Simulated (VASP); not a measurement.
# GaP (P6_3mc) in VASP: further runs, part 2 of 2

VASP 6.6.1. The steps go on from the part before.

**4. Relaxation of cell and atoms, revTPSS**

Contents of INCAR:

```
SYSTEM = GaP
PREC = Accurate ; ENCUT = 600
EDIFF = 1E-7 ; ISMEAR = -1
SIGMA = 0.05 ; LREAL = .FALSE.
LASPH = .TRUE. ; NELM = 60
ALGO = Normal ; ISIF = 3
LWAVE = .FALSE. ; LCHARG = .FALSE.
METAGGA = RTPSS ; LMIXTAU = .TRUE.
IBRION = 2 ; NSW = 60
EDIFFG = -0.01
```

Contents of KPOINTS:

```
regular mesh
0
G
  8 8 4
  0 0 0
```

Contents of POSCAR:

```
GaP
1.0
    3.8417188846      0.0000000000      0.0000000000
   -1.9208594423      3.3270261483      0.0000000000
    0.0000000000      0.0000000000      6.3329327300
Ga P
2 2
Direct
    0.3333333333      0.6666666667      0.0000544900
    0.6666666667      0.3333333333      0.5000544900
    0.3333333333      0.6666666667      0.3739455100
    0.6666666667      0.3333333333      0.8739455100
```

Command:

```sh
$ cat potpaw_PBE.64/Ga_d/POTCAR potpaw_PBE.64/P/POTCAR > POTCAR
$ mpirun -np 1 vasp_std > vasp.out
```

Wall time 6.6 min (1 thread of AMD EPYC 9R45 (Zen 5), shared host); peak memory 0.24 GiB.

Results (log left out):

```yaml
Free_energy: -8.8383 eV
Relaxed_volume: 20.20 Å³/atom
Relaxed_cell: a = 3.840 Å, b = 3.840 Å, c = 6.327 Å, α = 90.00°, β = 90.00°, γ = 120.00°
Space_group_after_relaxing_to_0.05_Å: P6_3mc (No. 186)
Energy_gained_by_relaxing: 0.0 meV/atom
Ionic_steps: 2
Pressure_after_relaxing: 0.0 GPa
Largest_force_after_relaxing: 0.004 eV/Å
Band_gap_on_the_k_mesh: 1.44 eV, direct
```

Forces on the atoms (eV/Å):
```
Ga   0.000  0.000 -0.004
Ga   0.000  0.000 -0.004
P    0.000  0.000  0.004
P    0.000  0.000  0.004
```

Final structure:
```xyz
4
Lattice="3.8403 0.0000 0.0000 -1.9202 3.3258 0.0000 0.0000 0.0000 6.3269" Properties=species:S:1:pos:R:3 pbc="T T T"
Ga    0.0000    2.2172    0.0003
Ga    1.9202    1.1086    3.1637
P     0.0000    2.2172    2.3660
P     1.9202    1.1086    5.5295
```

Levels at points of the mesh, in eV from the valence-band top:
```
           k point  band 14  band 15  band 16  band 17  band 18  band 19  band 20  band 21  band 22
(0.00, 0.00, 0.00)    -1.27    -1.27    -0.18     0.00     0.00     1.44     2.03     3.74     3.74
(0.50, 0.00, 0.00)    -5.73    -4.30    -2.81    -2.54    -1.23     1.50     2.98     3.78     4.71
(0.00, 0.00, 0.50)    -4.07    -0.71    -0.71    -0.71    -0.71     2.24     2.24     4.51     4.51
(0.50, 0.00, 0.50)    -6.80    -2.22    -2.22    -2.15    -2.15     1.71     1.71     3.05     3.05
```

Caveat: the PAW data sets were made with another functional, which shifts forces and pressure a little. A k mesh can miss the band edges.

**5. Relaxation of cell and atoms, MS2**

Contents of INCAR:

```
PREC     = Accurate       # precision mode
ENCUT    = 600            # plane-wave cutoff, eV
EDIFF    = 1E-7           # SCF threshold, eV
ISMEAR   = -1             # smearing method
SIGMA    = 0.05           # smearing width, eV
LREAL    = F              # projectors in reciprocal space
LASPH    = T              # aspherical terms in the spheres
NELM     = 80             # most SCF steps
ALGO     = Normal         # electronic algorithm
ISIF     = 3              # what is computed and relaxed
LWAVE    = F              # write WAVECAR
LCHARG   = F              # write CHGCAR
METAGGA  = MS2            # meta-GGA
LMIXTAU  = T            
IBRION   = 2              # ionic algorithm
NSW      = 60             # ionic steps
EDIFFG   = -0.005         # ionic threshold
```

Contents of KPOINTS:

```
regular mesh
0
Gamma
  8 8 4
```

POSCAR is that of step 4.

Potentials or basis: VASP PAW PBE potentials, release 64 (Ga_d, P).

Command:

```sh
$ cat potpaw_PBE.64/Ga_d/POTCAR potpaw_PBE.64/P/POTCAR > POTCAR
$ mpirun -np 1 vasp_std > vasp.out
```

OUTCAR:

```text
PREC = Accurate
   ENCUT = 600
   EDIFF = 1E-7
   ISMEAR = -1
   LREAL = F
   LASPH = T
   NELM = 80
   ISIF = 3
   METAGGA = MS2
   IBRION = 2
   NSW = 60
   EDIFFG = -0.005

 ion  position               nearest neighbor table
   1  0.333  0.667  0.000-   4 2.36   4 2.36   4 2.36   3 2.37
   2  0.667  0.333  0.500-   3 2.36   3 2.36   3 2.36   4 2.37
   3  0.333  0.667  0.374-   2 2.36   2 2.36   2 2.36   1 2.37
   4  0.667  0.333  0.874-   1 2.36   1 2.36   1 2.36   2 2.37

  LATTYP: Found a hexagonal cell.
 ALAT       =     3.8417188846
 C/A-ratio  =     1.6484633364

  Lattice vectors:

 A1 = (   3.8417188846,   0.0000000000,   0.0000000000)
 A2 = (  -1.9208594423,   3.3270261483,   0.0000000000)
 A3 = (   0.0000000000,   0.0000000000,   6.3329327300)

Analysis of symmetry for initial positions (statically):
=====================================================================
 Subroutine PRICEL returns:
 Original cell was already a primitive cell.

 Routine SETGRP: Setting up the symmetry group for a
 hexagonal supercell.

 Subroutine GETGRP returns: Found 12 space group operations
 (whereof  6 operations were pure point group operations)
 out of a pool of 24 trial point group operations.

The static configuration has the point symmetry C_3v.
 The point group associated with its full space group is C_6v.

Analysis of symmetry for dynamics (positions and initial velocities):
=====================================================================
 Subroutine PRICEL returns:
 Original cell was already a primitive cell.

 Routine SETGRP: Setting up the symmetry group for a
 hexagonal supercell.

 Subroutine GETGRP returns: Found 12 space group operations
 (whereof  6 operations were pure point group operations)
 out of a pool of 24 trial point group operations.

The dynamic configuration has the point symmetry C_3v.
 The point group associated with its full space group is C_6v.

 Subroutine INISYM returns: Found 12 space group operations
 (whereof  6 operations are pure point group operations),
 and found     1 'primitive' translations

[... 130 lines left out ...]
 non-spin polarized calculation
  energy-cutoff  :      600.00
  volume of cell :       80.94
 maximum number of plane-waves:      2743
 NGX is ok and might be reduce to    32
   NGX = 15   NGY = 15   NGZ = 25

--------------------------------------- Ionic step        1  -------------------------------------------

 number of electron      36.0000003 magnetization

 Free energy of the ion-electron system (eV)
  ---------------------------------------------------
  ext. energy  EPLUGINS =         0.00000000
  ---------------------------------------------------
  free energy    TOTEN  =       -29.94340907 eV

  energy without entropy =      -29.94340907  energy(sigma->0) =      -29.94340907

------------------------ aborting loop because EDIFF is reached ----------------------------------------

  FORCE on cell =-STRESS in cart. coord.  units (eV):
  Direction    XX          YY          ZZ          XY          YZ          ZX
  --------------------------------------------------------------------------------------
  -------------------------------------------------------------------------------------
  Total       -0.2695119     -0.2695119     -0.3181180      0.0000000      0.0000000     -0.0000000
  in kB       -5.3346002     -5.3346002     -6.2966874      0.0000000      0.0000000     -0.0000000
  external PRESSURE =      -5.6552959 kB  Pullay stress =       0.0000000 kB
[... 177 lines left out ...]
--------------------------------------- Ionic step        6  -------------------------------------------

 number of electron      36.0000002 magnetization

 Free energy of the ion-electron system (eV)
  ---------------------------------------------------
  ext. energy  EPLUGINS =         0.00000000
  ---------------------------------------------------
  free energy    TOTEN  =       -29.94478624 eV

  energy without entropy =      -29.94478624  energy(sigma->0) =      -29.94478624

 E-fermi :   5.4617     XC(G=0): -10.4310

 val. band max:        4.5742255082   @ k =   0.0000   0.0000   0.0000
 cond. band min:       6.3948884989   @ k =   0.0000   0.0000   0.0000
 fundamental gap:      1.8206629907
 Fermi energy:         5.4616560180

 k-point     1 :       0.0000    0.0000    0.0000
  band No.  band energies     occupation
      1     -10.0634      2.00000
      2      -9.9395      2.00000
      3      -9.9341      2.00000
      4      -9.9340      2.00000
      5      -9.9178      2.00000
      6      -9.9177      2.00000
[... 589 lines left out ...]
     21       8.4154      0.00000
     22       8.4154      0.00000

 [... further k-points ...]

------------------------ aborting loop because EDIFF is reached ----------------------------------------

  FORCE on cell =-STRESS in cart. coord.  units (eV):
  Direction    XX          YY          ZZ          XY          YZ          ZX
  --------------------------------------------------------------------------------------
  -------------------------------------------------------------------------------------
  Total       -0.0087304     -0.0087304      0.0033297      0.0000000      0.0000000      0.0000000
  in kB       -0.1739634     -0.1739634      0.0663485      0.0000000      0.0000000      0.0000000
  external PRESSURE =      -0.0938594 kB  Pullay stress =       0.0000000 kB
[... 19 lines left out ...]
  FREE ENERGIE OF THE ION-ELECTRON SYSTEM (eV)
  ---------------------------------------------------
  free  energy   TOTEN  =       -29.9447862389 eV

  energy  without entropy=      -29.9447862382  energy(sigma->0) =      -29.94478624

 reached required accuracy - stopping structural energy minimisation
```

OSZICAR:

```text
N       E                     dE             d eps       ncg     rms          rms(c)
DAV:   1     0.205333042152E+03    0.20533E+03   -0.17071E+04  1326   0.235E+03
DAV:   2    -0.246642030545E+02   -0.23000E+03   -0.22524E+03  1478   0.478E+02
DAV:   3    -0.488239550562E+02   -0.24160E+02   -0.23707E+02  1476   0.125E+02
[... 88 lines left out ...]
DAV:   7    -0.299447861072E+02   -0.16183E-05   -0.14384E-08   756   0.159E-03    0.157E-04
DAV:   8    -0.299447863232E+02   -0.21600E-06   -0.16153E-08   720   0.214E-03    0.754E-05
DAV:   9    -0.299447860595E+02    0.26365E-06   -0.43385E-09   714   0.888E-04    0.228E-05
DAV:  10    -0.299447862585E+02   -0.19896E-06   -0.76615E-10   714   0.334E-04    0.313E-05
DAV:  11    -0.299447862389E+02    0.19613E-07   -0.32706E-10   714   0.239E-04
   6 F= -.29944786E+02 E0= -.29944786E+02  d E =0.103541E-04
```

CONTCAR:

```text
GaP
   1.00000000000000
     3.8336926121769443   -0.0000000000000000   -0.0000000000000000
    -1.9168463060884722    3.3200751924837011    0.0000000000000000
     0.0000000000000000    0.0000000000000000    6.3171877907416860
  Ga              P
     2     2
Direct
     0.3333333332999970    0.6666666667000030    0.0000755171191457
     0.6666666667000030    0.3333333332999970    0.5000755171191458
     0.3333333332999970    0.6666666667000030    0.3739244828808496
     0.6666666667000030    0.3333333332999970    0.8739244828808495

  0.00000000E+00  0.00000000E+00  0.00000000E+00
  0.00000000E+00  0.00000000E+00  0.00000000E+00
  0.00000000E+00  0.00000000E+00  0.00000000E+00
  0.00000000E+00  0.00000000E+00  0.00000000E+00
```

Wall time 14 min (1 thread of AMD EPYC 9R45 (Zen 5), shared host); peak memory 0.25 GiB.

Results:

```yaml
Free_energy: -29.9448 eV
Relaxed_volume: 20.10 Å³/atom
Relaxed_cell: a = 3.834 Å, b = 3.834 Å, c = 6.317 Å, α = 90.00°, β = 90.00°, γ = 120.00°
Space_group_after_relaxing_to_0.05_Å: P6_3mc (No. 186)
Energy_gained_by_relaxing: 0.3 meV/atom
Ionic_steps: 6
Pressure_after_relaxing: 0.0 GPa
Band_gap_on_the_k_mesh: 1.82 eV, direct
```

The path:
| step | energy change (eV) | largest force (eV/Å) | pressure (GPa) | volume (Å³) |
| --- | --- | --- | --- | --- |
| 1 | 0.0000 | 0.0050 | -0.57 | 80.94 |
| 2 | -0.0013 | 0.0107 | 0.30 | 80.11 |
| 3 | -0.0014 | 0.0082 | 0.12 | 80.29 |
| 4 | -0.0014 | 0.0063 | 0.00 | 80.40 |
| 5 | -0.0014 | 0.0065 | 0.01 | 80.39 |
| 6 | -0.0014 | 0.0004 | -0.01 | 80.41 |

Final structure:
```xyz
4
Lattice="3.8337 0.0000 0.0000 -1.9168 3.3201 0.0000 0.0000 0.0000 6.3172" Properties=species:S:1:pos:R:3 pbc="T T T"
Ga    0.0000    2.2134    0.0005
Ga    1.9168    1.1067    3.1591
P     0.0000    2.2134    2.3622
P     1.9168    1.1067    5.5207
```

Caveat: the PAW data sets were made with another functional, which shifts forces and pressure a little.

**6. Overview**

```tsv
task	level	cell	cutoff (eV)	smearing	gap on the mesh (eV)	pressure (GPa)	relaxed volume (Å³/atom)
single point	PBE	as given	520	gaussian 0.024 eV	1.37	2.4	-
relaxation of cell and atoms	TPSS	relaxed	600	fermi-dirac 0.05 eV	1.43	0.0	20.54
relaxation of cell and atoms	revTPSS	relaxed	600	fermi-dirac 0.05 eV	1.44	0.0	20.20
relaxation of cell and atoms	MS2	relaxed	600	fermi-dirac 0.05 eV	1.82	0.0	20.10
```

Alike in all rows: potentials or basis VASP PAW PBE potentials, release 64 (Ga_d, P); no spin polarisation; k mesh 8 × 8 × 4.

Caveats: the PAW data sets were made with another functional, which shifts forces and pressure a little (some runs).

Total energies depend on the potentials used, so only differences within one code and one set of settings carry meaning.
